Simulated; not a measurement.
Runs of the program on KRuN. It takes space group Cm (No. 8, monoclinic). The conventional cell has a = 5.682 Å, b = 3.291 Å, c = 5.914 Å, α = 90.00°, β = 108.65°, γ = 90.00°. Ru (site symmetry m) has 3 N at 1.95 Å as nearest neighbours. K (site symmetry m) is surrounded by 4 N at 2.97 to 3.31 Å and 6 K at 3.28 to 3.29 Å and 3 Ru at 3.32 Å. N (site symmetry m) is surrounded by 3 Ru at 1.95 Å. The cell comes from a database or a generator and needn't be the stable form of this composition.

```tsv
level	cutoff (eV)	gap on the mesh (eV)	pressure (GPa)	largest force (eV/Å)
BLYP	420	0.71	3.6	0.13
revPBE	420	0.75	1.1	0.03
PBEsol	420	0.77	-5.4	0.31
RPBE	420	0.75	1.8	0.07
r2SCAN0	500	(b)	-6.9	(d)
r2SCAN	500	0.79	-3.5	0.16
LDA	420	0.76	-8.6	0.51
PBE0	420	1.80	(a)	(c)
HSE06	420	1.14	-5.4	0.41
```

Alike in all rows: task projected density of states; potentials or basis built-in PAW; no spin polarisation; cell as given; k mesh 5 × 5 × 3; smearing fermi-dirac 0.05 eV; the mesh is coarse, so values aren't converged.

Fill in the values left out.

(a) -5.5; (b) 1.81; (c) 0.40; (d) 0.45.

Caveats: all runs use coarse meshes; odd divisions of the mesh miss points on the zone boundary, where band edges often lie, so the gap on the mesh can be too wide; the PAW data sets come from PBE, with cores solved anew for the run's functional, which leaves a small shift of forces and pressure; the density of states is complete only up to the lowest level of the last band computed; the thresholds are loose for stress (some runs).

A k mesh can miss the band edges, and the runs leave out spin-orbit coupling on Ru.

Runs at the PBE level aren't shown here.

Timing: 9 timed runs behind this (inputs of 3 atoms) took 5.6 to 52 s of wall time each (median 5.7 s), on 2 threads of Arm Neoverse V1. Launch command: `dft run input.yaml --threads 2 --pin off --max-ram 5632MiB --backend cpu --events-out ev --progress --plain --runs-dir out`. The hosts were shared, so the times are rough. The program was a development build.
